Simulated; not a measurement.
# CoGe: a vibration from a frozen displacement

Computed with an electronic-structure code, DFT r2SCAN, scalar-relativistic, plane waves, PAW. Settings: plane waves to 500 eV, k-mesh 10×10×10 (Γ-centred), Gaussian smearing 0.15 eV. No spin polarisation. A magnetic state may lie lower. Energies are free energies at this smearing, counted from the undisturbed cell; pressure is positive in compression.

Reference structure (relaxed at this level; it needn't be the usual structure):

```yaml
crystal:
  lattice:
    - [4.58004, 0.00000, 0.00000]
    - [0.00000, 4.58004, 0.00000]
    - [0.00000, 0.00000, 4.58004]
  atoms:
    - { symbol: Co, position: [0.13640, 0.13640, 0.13640] }
    - { symbol: Co, position: [0.36360, 0.86360, 0.63640] }
    - { symbol: Co, position: [0.63640, 0.36360, 0.86360] }
    - { symbol: Co, position: [0.86360, 0.63640, 0.36360] }
    - { symbol: Ge, position: [0.83959, 0.83959, 0.83959] }
    - { symbol: Ge, position: [0.66041, 0.16041, 0.33959] }
    - { symbol: Ge, position: [0.33959, 0.66041, 0.16041] }
    - { symbol: Ge, position: [0.16041, 0.33959, 0.66041] }
```

Atom 5 (Ge) is moved by x along the Cartesian unit vector (0.577, 0.577, 0.577); the cell and all other atoms stay fixed. The cell's volume is 96.07 Å³; the moved atoms weigh 72.630 u together and the others 453.623 u.

| x (Å) | ΔE (meV/cell) | total force on the moved atoms along the move (eV/Å) | pressure (GPa) |
| --- | --- | --- | --- |
| -0.1000 | 75.22 | 1.5017 | 0.7228 |
| -0.0333 | 8.38 | 0.5025 | 0.1568 |
| 0.0000 | 0.00 | -0.0002 | 0.0077 |
| 0.0667 | 34.27 | -1.0359 | -0.0189 |
| 0.1000 | 77.73 | -1.5777 | 0.1062 |

Question: What frequency belongs to this motion?

Answer: The force constant is k = −dF/dx = 15.239 eV/Å², from the parabola through x = -0.0333, 0 and 0.0667. In every cell the moved atoms swing against the rest, so the mass is μ = m₁m₂/(m₁ + m₂) = 62.606 u, and ν̃ = 521.5 cm⁻¹ × √(|k|/μ) = 257 cm⁻¹. The pattern needn't be a normal mode: ν̃² is then a weighted mean of the squared nonzero frequencies at the zone centre of this cell, so it lies between the lowest and the highest of them.

Question: How far does the harmonic law reach?

Answer: At x = -0.100 Å, kx²/2 = 76.19 meV against the computed 75.22 meV (-1.3 %): the well is still close to harmonic there.

In a metal these slopes depend on the k mesh and the smearing.

The restoring force is nearly linear, but the well is slightly steeper when Ge moves towards positive x: the energy is 77.73 meV at that end and 75.22 meV at the other. The polar threefold site of this B20-type structure allows such a cubic term. Positive x compresses the Co-Ge contact along the axis head-on and stretches short contacts on the opposite side. Their odd contributions probably cancel in large part, which would explain the weak asymmetry.

The pressure is more revealing. Its linear part arises because moving one Ge along its axis includes the fully symmetric shift of the Ge sublattice, which couples directly to volume. The upward curvature superimposed on it means that the force constant falls as the cell expands, as expected when Co-Ge contacts lengthen and short-range repulsion weakens. Near-harmonic energies therefore don't imply negligible coupling to volume. The positive curvature shows stability against this displacement alone, and a soft or unstable mode could still be hidden in the average.

Run times: 5 of the runs behind this (r2SCAN single point; inputs of 8 atoms) took 1.7 to 1.9 min of wall time each (median 1.9 min), on 2 threads of Intel Xeon Platinum 8488C (Sapphire Rapids) or Intel Xeon at 2.5 GHz (Skylake/Cascade Lake). Launch command: `dft run input.yaml --threads 2 --pin off --max-ram 5120MiB --backend cpu --events-out ev --progress --plain --runs-dir out`. The hosts were shared, and the program was a development build.
